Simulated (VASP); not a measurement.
WN2 under changes of volume

One of the cells (9.770 Å³/atom); the others are scaled copies at fixed shape and fractional positions:

```
CELL_PARAMETERS angstrom
2.93573 0.00000 0.00000
-1.46786 2.54241 0.00000
0.00000 0.00000 3.92694
ATOMIC_POSITIONS crystal
W 0.66667 0.33333 0.50000
N 0.00000 0.00000 0.18175
N 0.00000 0.00000 0.81825
```

The cell comes from a database or a generator and needn't be the stable form of this composition.

| Item | Value |
| --- | --- |
| Program | VASP 6.6.1 |
| Functional | PBE |
| Potentials or basis | VASP PAW PBE potentials, release 64 (W_sv, N) |
| Cutoff | 520 eV |
| k mesh | 10 × 10 × 7 |
| Occupations | fermi-dirac, width 0.05 eV |
| Spin | no spin polarisation |

```tsv
volume (Å³/atom)	energy over the lowest point (meV/atom)	pressure (GPa)	gap on the mesh (eV)	largest force (eV/Å)
9.004	65.31	31.9	1.72	0.399
9.195	32.97	21.9	1.69	0.289
9.387	?	?	?	?
9.770	0.00	-2.6	1.50	0.009
9.962	6.86	-9.1	1.43	0.070
10.153	21.13	-15.0	1.37	0.143
```

What does the run at 9.387 Å³/atom give?

Energy over the lowest point 12.07 meV/atom; pressure 12.8 GPa; gap on the mesh 1.65 eV; largest force 0.188 eV/Å.

Worked out: A Birch-Murnaghan fit of order 3 (a polynomial in V^(-2/3)) to the other rows has its minimum at 9.70 Å³/atom with B0 = V·E''(V) = 363 GPa and B' = 4.5 at fixed shape and positions, which overstates the stiffness. It gives 12.00 meV/atom at 9.387 Å³/atom, against the run's 12.07, and -dE/dV = 13.0 GPa, against 12.8. A parabola through the other rows of the gap, of slope -2.75 eV per unit of ln V there, gives 1.63 eV, against the run's 1.65.

Energies are extrapolated to zero smearing.

Caveats: spin-orbit coupling is left out, which moves the levels of the heavy elements; an odd mesh through Γ misses points on the zone boundary, where band edges often lie.

Cost: 6 timed runs behind this (PBE equation of state; inputs of 3 atoms) needed 28 to 43 s of wall time each (median 32 s), on one MPI rank of Intel Xeon Platinum 8375C (Ice Lake). Launch command: `mpirun -np 1 vasp_std > vasp.out`. The hosts were shared with other jobs, which can slow a run.
